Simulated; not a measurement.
# ¹⁸¹Ta NMR of the central transition in Sr2ScTaO6

Cell: a Materials Project structure (computed, not necessarily an observed phase), taken as it stands.

Space group P2_1/c (No. 14); a = 5.7348, b = 5.7619, c = 9.9447 Å, β = 125.20°.

```csv
site,Wyckoff,site symmetry,x,y,z
Sr,4e,1,0.7469,0.5243,0.7513
Sc,2a,-1,0.0000,0.0000,0.0000
Ta,2d,-1,0.5000,0.0000,0.5000
O9,4e,1,0.8019,0.9884,0.7432
O13,4e,1,0.7432,0.2870,0.9699
O17,4e,1,0.6814,0.7732,0.9685
```

One atom of each set is listed.

Computed with an electronic-structure code: DFT, PBE, plane waves and PAW, scalar-relativistic, 550 eV cutoff, Γ-centred 5×4×3 k-points, Fermi–Dirac smearing 0.02 eV.

¹⁸¹Ta has I = 7/2 and Q = 3170 mb (Pyykkö 2018); at 11.7 T its Larmor frequency is ν₀ = 60.4 MHz (from the bare nuclear moment; shielding lowers the observed one by a per cent or two). Only the quadrupole interaction is simulated: positions count from each site's isotropic chemical shift, and shift anisotropy, dipolar and J coupling are left out.

**Question.** Give C_Q, η, the quadrupolar product P_Q = |C_Q|(1 + η²/3)^½, the second-order isotropic shift and the breadth of the pattern (static powder) for each Ta site.

**Answer.** 

```csv
site,first shell,C_Q (MHz),η,P_Q (MHz),δ_QIS (ppm),breadth (kHz)
Ta,6 O at 2.01 Å,147,0.78,161,-18207,8148
```

δ_QIS = −(ν_Q²/30ν₀²)[I(I+1) − 3/4](1 + η²/3) × 10⁶ ppm with ν_Q = 3|C_Q|/[2I(2I−1)]; it falls as 1/B₀² in ppm, and the breadth as 1/B₀ in kHz.

With ν_Q/ν₀ up to 0.17, terms beyond second order are no longer negligible.

Without spin–orbit coupling the gradients at and beside Ta can be off by some per cent, at some sites by more. With these PAW files V_zz is typically within 2 to 3 % of all-electron values, but misses above 10 % occur on Ta.

Run time: the run behind this (20 atoms in its input) needed 82 s on one thread of Arm Neoverse V2. The command was `dft run input.yaml --threads 1 --pin off --max-ram 2560MiB --backend cpu --events-out ev --progress --plain --runs-dir out`. The host was shared, and the program was a development build.
